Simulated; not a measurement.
# TiTe2 (P-3m1): further runs, part 2 of 2

## (3) Phonons, PBEsol

input.yaml

```yaml
crystal:
  lattice:
    - [3.777, 0.0, 0.0]
    - [-1.8885, 3.2709779501, 0.0]
    - [0.0, 0.0, 6.498]
  atoms:
    - { symbol: Te, position: [0.3333333333, 0.6666666667, 0.7372] }
    - { symbol: Te, position: [0.6666666667, 0.3333333333, 0.2628] }
    - { symbol: Ti, position: [0.0, 0.0, 0.0] }
hamiltonian:
  xc: pbesol
  pseudopotentials: { kind: paw }
kpoints:
  mp_grid: { grid: [8, 8, 4] }
scf:
  occupations: { method: fermi_dirac, width: 0.05 }
phonons:
  method: dfpt
```

Potentials or basis: built-in PAW.

Launch:

```console
$ dft run input.yaml --threads 2 --pin off --max-ram 5632MiB --backend cpu --events-out ev --progress --plain --runs-dir out
```

The log of the run:

```text
Warning: RAYON_NUM_THREADS=2 ignored (pool sized by the plan → 2); use --threads N
Engine: dft, aarch64-unknown-linux-gnu
Pseudopotentials: kind: paw
Pseudopotential: Te, paw, valence charge 16, recommended cutoff 420 eV (normal), Te.paw
Pseudopotential: Ti, paw, valence charge 12, recommended cutoff 420 eV (normal), Ti.paw
[... 55 lines left out ...]
--- Band table (eV; the first three rows and the last of 78) ---
  k-point 0: bands = ["-47.0968", "-26.3140", "-26.3140", "-26.3100", "-26.3100", "-26.2919", "-26.2919", "-26.2902", "-26.2902", "-26.2840", "-26.2819", "-23.4470", "-23.4470", "-23.4236", "-2.2971", "-0.7888", "4.8839", "8.4623", "8.4623", "10.4562", "10.5221", "10.5221", "10.7142", "11.2098", "11.2098", "13.2058", "13.2058"]
  k-point 1: bands = ["-47.0968", "-26.3153", "-26.3153", "-26.3090", "-26.3090", "-26.2916", "-26.2916", "-26.2903", "-26.2903", "-26.2837", "-26.2822", "-23.4471", "-23.4471", "-23.4236", "-2.1356", "-1.0841", "5.5252", "8.4974", "8.4974", "9.1004", "10.5161", "10.5161", "11.0422", "11.0422", "11.0648", "13.4283", "13.4283"]
  k-point 2: bands = ["-47.0968", "-26.3162", "-26.3162", "-26.3083", "-26.3083", "-26.2909", "-26.2909", "-26.2908", "-26.2908", "-26.2830", "-26.2829", "-23.4471", "-23.4471", "-23.4236", "-1.7806", "-1.5600", "6.8166", "7.4682", "8.5347", "8.5347", "10.5110", "10.5110", "10.8919", "10.8919", "11.1343", "13.6400", "13.6400"]
  k-point 77: bands = ["-47.0941", "-26.3154", "-26.3091", "-26.3075", "-26.3054", "-26.2944", "-26.2924", "-26.2907", "-26.2903", "-26.2778", "-26.2774", "-23.4858", "-23.4662", "-23.4043", "-0.4902", "-0.4084", "5.8713", "5.9444", "7.4117", "7.5356", "8.4262", "8.4460", "10.8847", "11.0113", "11.4472", "12.5187", "13.1885"]
--- Phonons (Γ-DFPT): 4 representative perturbations + reference, on 78 of 256 k-points (Σ response iterations 12) ---
  k mesh reduced under 2 symmetry operations, with k and −k counted as one. Each operation leaves every solved perturbation unchanged. A smaller set is not used because it would not reduce the number of displacements times k-points to solve
  ASR residual: 3.863e-4 → 0.000e0 eV/Å²; symmetrization residual: 7.879e-6 eV/Å²
  ASR residual per site (eV/Å²): 3.28e-5 3.28e-5 3.86e-4
  Γ frequencies (cm⁻¹): 0.00 0.00 0.00 96.41 96.41 135.76 177.26 177.26 267.58
  non-analytic LO–TO correction: not included (Born effective charges unavailable; polar crystals: no LO–TO splitting at Γ)
```

second_order_force_constants.tsv:

```text
# format = dft-second-order-force-constants/2
# a1_ang = 3.7770000000035653e0 0e0 0e0
# a2_ang = -1.8885000000017826e0 3.2709779500969125e0 0e0
[... 40 lines left out ...]
2	0	0	0	0	0	-2.3287899382929402e0	6.033464670575706e-24	-9.788019670217847e-16	5.237013170422235e-24	-2.32878993829294e0	-1.102907483404036e-24	-9.78801980991946e-16	-1.102907483404037e-23	-5.30631893159773e0
2	1	0	0	0	1	-2.32878993829294e0	4.22587703156618e-24	-9.788019964326508e-16	5.0223285317196505e-24	-2.328789938292939e0	-9.374713608934311e-24	-9.788019824624894e-16	5.51453741702018e-25	-5.30631893159773e0
2	2	0	0	0	2	4.65757987658588e0	-1.0259341702141886e-23	1.9576039634544355e-15	-1.0259341702141886e-23	4.657579876585879e0	1.0477621092338347e-23	1.9576039634544355e-15	1.0477621092338352e-23	1.061263786319546e1
```

Wall time 36 s (2 threads of Arm Neoverse V2, shared host); peak memory 0.87 GiB.

What came out:

- Free energy: -16279.0633 eV
- Band gap on the k mesh: none (metal or under the smearing width)
- Highest phonon frequency at Γ: 268 cm⁻¹

Levels at points of the mesh, in eV from the Fermi level:
```
             k point  band 20  band 21  band 22  band 23  band 24  band 25
  (0.00, 0.00, 0.00)     0.35     0.41     0.41     0.60     1.10     1.10
 (0.00, 0.00, -0.50)    -1.58     0.40     0.40     0.78     0.78     1.02
 (0.00, -0.50, 0.00)    -2.39    -1.72    -1.11     0.03     1.17     1.49
(0.00, -0.50, -0.50)    -2.00    -0.95    -0.58    -0.27     1.16     1.47
 (-0.50, 0.00, 0.00)    -2.39    -1.72    -1.11     0.03     1.17     1.49
(-0.50, 0.00, -0.50)    -2.00    -0.95    -0.58    -0.27     1.16     1.47
```

Phonon frequencies in cm⁻¹ (negative: imaginary):
| q point | frequencies |
| --- | --- |
| (0.000, 0.000, 0.000) | 0 0 0 96 96 136 177 177 268 |

Caveat: this functional lacks dispersion, which binds the layers, so the pressure and a relaxed spacing across them are unreliable; the PAW data sets come from PBE, with cores solved anew for the run's functional, which leaves a small shift of forces and pressure.

## (4) Elastic constants, PBEsol

input.yaml, as its differences from that of step 3:

```diff
@@ -16,3 +16,7 @@
   occupations: { method: fermi_dirac, width: 0.05 }
-phonons:
-  method: dfpt
+output:
+  forces: true
+  stress: true
+elastic:
+  mode: relaxed_ion
+  stencil: two_point
```

Launch:

```console
$ dft run input.yaml --threads 2 --pin off --max-ram 5632MiB --backend cpu --events-out ev --progress --plain --runs-dir out
```

Run time: 97 s. Hardware: 2 threads of Arm Neoverse V2, shared host; peak memory 0.5 GiB.

Results (log left out):

```yaml
Free_energy: -16279.0652 eV
Pressure: -1.8 GPa
Band_gap_on_the_k_mesh: none (metal or under the smearing width)
Voigt_bulk_modulus: 28 GPa
```

Stress tensor (GPa, compression positive):
```
-2.09  0.00  0.00
 0.00 -2.09  0.00
 0.00  0.00 -1.17
```

Levels at points of the mesh, in eV from the Fermi level:
```
             k point  band 19  band 20  band 21  band 22  band 23  band 24  band 25  band 26
  (0.00, 0.00, 0.00)    -1.69     0.37     0.40     0.40     0.60     1.09     1.09     3.15
 (0.00, 0.00, -0.50)    -1.62    -1.62     0.39     0.39     0.79     0.79     1.04     3.57
 (0.00, -0.50, 0.00)    -2.68    -2.39    -1.75    -1.12     0.04     1.16     1.48     2.46
(0.00, -0.50, -0.50)    -2.38    -2.01    -0.97    -0.62    -0.26     1.16     1.46     2.70
```

Elastic tensor in Voigt notation (GPa, in the Cartesian axes of the cell as first typed):
```
72 17  9  5  0  0
17 72  9 -5  0  0
10 10 33  0  0  0
 5 -5  0 15  0  0
 0  0  0  0 15  5
 0  0  0  0  5 27
```

Caveat: elastic constants of metals need much finer meshes, so these are rough; this functional lacks dispersion, which binds the layers, so the pressure and a relaxed spacing across them are unreliable; the PAW data sets come from PBE, with cores solved anew for the run's functional, which leaves a small shift of forces and pressure.

## (5) Overview

| task | spin | points for each segment of the path | atoms under strain | gap on the mesh (eV) | pressure (GPa) |
| --- | --- | --- | --- | --- | --- |
| band structure | SOC, no magnetisation | 14 | - | none | -2.2 |
| phonons | off | - | - | none | - |
| elastic constants | off | - | relaxed | none | -1.8 |

Alike in all rows: level PBEsol; potentials or basis built-in PAW; cell as given; k mesh 8 × 8 × 4; cutoff (eV) 420; smearing fermi-dirac 0.05 eV.

Caveats: this functional lacks dispersion, which binds the layers, so the pressure and a relaxed spacing across them are unreliable; the PAW data sets come from PBE, with cores solved anew for the run's functional, which leaves a small shift of forces and pressure; elastic constants of metals need much finer meshes, so these are rough (some runs).

Total energies depend on the potentials used, so only differences within one code and one set of settings carry meaning.
